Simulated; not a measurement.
Write the native input for the program that does the following.

```yaml
Task: band structure
Functional: LDA
Potentials_or_basis: built-in PAW
Cutoff: "420 eV (not typed: the program's choice for these potentials)"
k_mesh: 10 × 10 × 10
Occupations: fermi-dirac, width 0.05 eV
Spin: collinear spin, ferromagnetic start
Starting_moments: "[0.0, 3.0, 3.0, 0.0, 0.0] μB"
Hubbard_terms: Fe d U = 1 eV
Path: "[[\"G\", \"X\", \"Y\", \"S\", \"G\", \"Z\", \"S1\", \"N\", \"P\", \"Y1\", \"Z\"], [\"X\", \"P\"]]"
Points_for_each_segment_of_the_path: 14
Hubbard_projectors: ortho-atomic (the default)
Double_counting: fll (the default)
```

The system is TlFe2S2.

```xyz
5
Lattice="-1.8130 1.8130 7.2645 1.8130 -1.8130 7.2645 1.8130 1.8130 -7.2645" Properties=species:S:1:pos:R:3 pbc="T T T"
Tl    0.0000    0.0000    0.0000
Fe    1.8130    0.0000    3.6322
Fe    0.0000    1.8130    3.6322
S     0.0000    0.0000    5.1246
S     0.0000    0.0000    9.4043
```

The cell comes from a database or a generator and needn't be the stable form of this composition.

These files were run (other wordings do the same):

input.yaml

```yaml
crystal:
  lattice:
    - [-1.813012, 1.813012, 7.264464]
    - [1.813012, -1.813012, 7.264464]
    - [1.813012, 1.813012, -7.264464]
  atoms:
    - { symbol: Tl, position: [0.0, 0.0, 0.0] }
    - { symbol: Fe, position: [0.25, 0.75, 0.5], spin: 3.0 }
    - { symbol: Fe, position: [0.75, 0.25, 0.5], spin: 3.0 }
    - { symbol: S, position: [0.352717, 0.352717, 0.0] }
    - { symbol: S, position: [0.647283, 0.647283, 0.0] }
hamiltonian:
  xc: lda
  pseudopotentials: { kind: paw }
  hubbard: { sites: [{ species: Fe, l: d, u_eff: 1.0 }] }
magnetization:
  spin_polarized: true
kpoints:
  mp_grid: { grid: [10, 10, 10] }
  band_path:
    path:
      - [[0.0, 0.0, 0.0], [-0.5, 0.5, 0.0], [-0.5, 0.5, -0.0311432699], [-0.265571635, 0.265571635, -0.265571635], [0.0, 0.0, 0.0], [0.5, 0.5, -0.5], [0.265571635, 0.734428365, -0.734428365], [0.0, 0.5, -0.5], [-0.25, 0.75, -0.25], [0.0311432699, 0.9688567301, -0.5], [0.5, 0.5, -0.5]]
      - [[-0.5, 0.5, 0.0], [-0.25, 0.75, -0.25]]
    npoints: 14
scf:
  occupations: { method: fermi_dirac, width: 0.05 }
  n_extra_bands: 12
output:
  forces: true
  stress: true
  eigenvalues: true
  fatbands: false
  write_density: true
  write_potential: true
  elf: true
  volumetric_format: npy
```

Potentials or basis: built-in PAW.

Command:

```sh
$ dft run input.yaml --threads 2 --pin off --max-ram 5632MiB --backend cpu --events-out ev --progress --plain --runs-dir out
```

It gave:

```yaml
Pressure: -6.6 GPa
Largest_force: 0.412 eV/Å
Band_gap_on_the_k_mesh: none (metal or under the smearing width)
Net_moment: 5.87 μB per cell
Absolute_moment: 5.96 μB per cell
Site_moments: Tl +0.05; Fe +2.67; S +0.06 μB
```

Caveat: the magnetic or orbital state may not be the lowest; spin-orbit coupling is left out, which moves the levels of the heavy elements; only a ferromagnetic start was run, and an antiferromagnetic order may lie lower in energy; the PAW data sets come from PBE, with cores solved anew for the run's functional, which leaves a small shift of forces and pressure.

Wall time 68 s on 2 threads of Arm Neoverse V1 (shared host), peak memory 1.1 GiB.
